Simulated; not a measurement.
As2Te3 (started from an entry of an open crystallographic database), relaxed with r2SCAN+rVV10. The symmetry is C2/m (No. 12, monoclinic); a = 14.600 Å, b = 4.024 Å, c = 9.973 Å, β = 94.9° in the conventional setting, 29.19 Å³ an atom. Around Te lie 3 As at 2.74–2.99 Å; around Te lie 3 As at 2.64–2.94 Å; around Te lie 3 As at 2.76–2.82 Å; around As lie 6 Te at 2.76–2.99 Å; around As lie 3 Te at 2.64–2.74 Å.

```xyz
10
Lattice="7.3001 -2.0121 0.0187 7.3001 2.0121 0.0187 -0.8713 0.0000 9.9349" Properties=species:S:1:pos:R:3 pbc="T T T"
Te    0.2569    0.0000    2.8628
Te   13.4720    0.0000    7.1095
Te   11.0785    0.0000    3.3731
Te    2.6504    0.0000    6.5992
Te    5.4022    0.0000    0.3340
Te    8.3267    0.0000    9.6383
As    2.8671    0.0000    1.4144
As   10.8618    0.0000    8.5579
As    8.6391    0.0000    4.3896
As    5.0898    0.0000    5.5827
```

4 runs of the program on this cell differ in the functional (and in the settings that go with it). Levels are in eV from each run's valence top; v1 is the last filled band, c1 the first empty one.

Run A, mean stress -0.3 GPa (compression positive):

| point | v4 | v3 | v2 | v1 | c1 | c2 |
| --- | --- | --- | --- | --- | --- | --- |
| Γ | -0.92 | -0.84 | -0.67 | -0.58 | 1.94 | 2.14 |
| C | -1.59 | -1.50 | -1.37 | -0.53 | 1.64 | 2.62 |
| Y₂ | -1.00 | -0.98 | -0.87 | -0.76 | 1.37 | 1.59 |

Run B, mean stress -2.2 GPa (compression positive):

| point | v4 | v3 | v2 | v1 | c1 | c2 |
| --- | --- | --- | --- | --- | --- | --- |
| Γ | -0.66 | -0.60 | -0.54 | -0.44 | 0.98 | 1.27 |
| C | -1.31 | -1.21 | -1.07 | -0.34 | 0.70 | 1.62 |
| Y₂ | -0.83 | -0.80 | -0.62 | -0.50 | 0.50 | 0.69 |

Run C, mean stress -0.3 GPa (compression positive):

| point | v4 | v3 | v2 | v1 | c1 | c2 |
| --- | --- | --- | --- | --- | --- | --- |
| Γ | -0.83 | -0.74 | -0.59 | -0.50 | 1.44 | 1.67 |
| C | -1.45 | -1.38 | -1.26 | -0.43 | 1.14 | 2.08 |
| Y₂ | -0.89 | -0.89 | -0.77 | -0.66 | 0.88 | 1.09 |

Run D, mean stress +0.9 GPa (compression positive):

| point | v4 | v3 | v2 | v1 | c1 | c2 |
| --- | --- | --- | --- | --- | --- | --- |
| Γ | -0.79 | -0.72 | -0.58 | -0.48 | 1.17 | 1.44 |
| C | -1.35 | -1.29 | -1.20 | -0.39 | 0.88 | 1.79 |
| Y₂ | -0.85 | -0.85 | -0.75 | -0.63 | 0.62 | 0.83 |

Q: Match the runs to LDA, r2SCAN, HSE06, PBE0.

A: A is PBE0, B is LDA, C is HSE06, D is r2SCAN. In order of the gap: LDA 0.40, r2SCAN 0.54, HSE06 0.77, PBE0 1.24 eV.

(Simulation; spin polarisation is off.)

Spin-orbit coupling is left out, which matters wherever the heavy atoms make up the band edges.

The stress of a hybrid is loosely converged in these runs.

The meshes of the hybrids are coarse, so their gaps aren't converged to the digits shown.

Run times: 7 timed runs behind this (inputs of 10 atoms) took 19 s to 6.3 min of wall time each (median 50 s), on 4 threads of Intel Xeon Platinum 8488C (Sapphire Rapids). For example: LDA single point, 19 s; PBE band structure, 21 s; r2SCAN single point, 30 s; r2SCAN+rVV10 relaxation, 4.3 min; HSE06 single point, 5.7 min; PBE0 single point, 6.3 min. Launch command: `dft run input.yaml --threads 4 --pin off --max-ram 7372MiB --backend cpu --events-out ev --progress --plain --runs-dir out`. Each time covers all that its run computed. The hosts were shared, so the times are rough. The program was a development build.
